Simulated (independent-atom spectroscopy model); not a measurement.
# Photoelectron survey of CdCu₂GeS₄

Material: CdCu₂GeS₄, density 4.605 g/cm³ (from a cell in the Crystallography Open Database). Peak areas are calculated for a homogeneous solid (computed cross sections, dipole angular factors, TPP-2M paths, tabulated binding energies of the elements, no chemical shifts). The TPP-2M gap parameter is set to 0, which shortens the paths if the solid is an insulator. At this photon energy non-dipole terms are ignored and TPP-2M is extrapolated. Listed are full shells bound by more than 14 eV, with kinetic energy above 150 eV and area above 1 % of the strongest (a doublet is listed only if both partners pass the cuts on binding and kinetic energy, and then whole if its stronger partner passes 1 %); Auger lines and the 2s levels of N, O and F are left out, and shallow levels are bands in real solids.

Input settings:

```yaml
task: "xps"
elements: ["Cd", "Cu", "Ge", "S"]
counts: [1, 2, 1, 4]
density: 4.605   # g/cm^3
photon_energy: 9251.7   # eV
source_analyser_angle: 54.7   # deg
valence_electrons: 62
tpp_gap_parameter: 0.0   # eV
```

Conditions: photon energy 9251.7 eV, 54.7° between source and analyser.

| binding energy (eV) | assignment | relative intensity |
| --- | --- | --- |
| 63.9 | Cd 4p | 4.4 |
| 75.1 | Cu 3p3/2 | 2.4 |
| 77.3 | Cu 3p1/2 | 1.3 |
| 109.8 | Cd 4s | 2.9 |
| 120.8 | Ge 3p3/2 | 2.1 |
| 122.5 | Cu 3s | 5.4 |
| 124.9 | Ge 3p1/2 | 1.1 |
| 162.5 | S 2p3/2 | 1.1 |
| 163.6 | S 2p1/2 | 0.60 |
| 180.1 | Ge 3s | 3.8 |
| 230.9 | S 2s | 8.5 |
| 405.2 | Cd 3d5/2 | 3.2 |
| 411.9 | Cd 3d3/2 | 2.4 |
| 618.4 | Cd 3p3/2 | 15.9 |
| 652.6 | Cd 3p1/2 | 9.1 |
| 772.0 | Cd 3s | 13.8 |
| 932.7 | Cu 2p3/2 | 17.0 |
| 952.3 | Cu 2p1/2 | 9.3 |
| 1096.7 | Cu 2s | 34.0 |
| 1217.0 | Ge 2p3/2 | 13.7 |
| 1248.1 | Ge 2p1/2 | 7.6 |
| 1414.6 | Ge 2s | 22.3 |
| 2472.0 | S 1s | 100.0 |
| 3538.0 | Cd 2p3/2 | 71.3 |
| 3727.0 | Cd 2p1/2 | 40.4 |
| 4018.0 | Cd 2s | 46.9 |
| 8979.0 | Cu 1s | 34.6 |
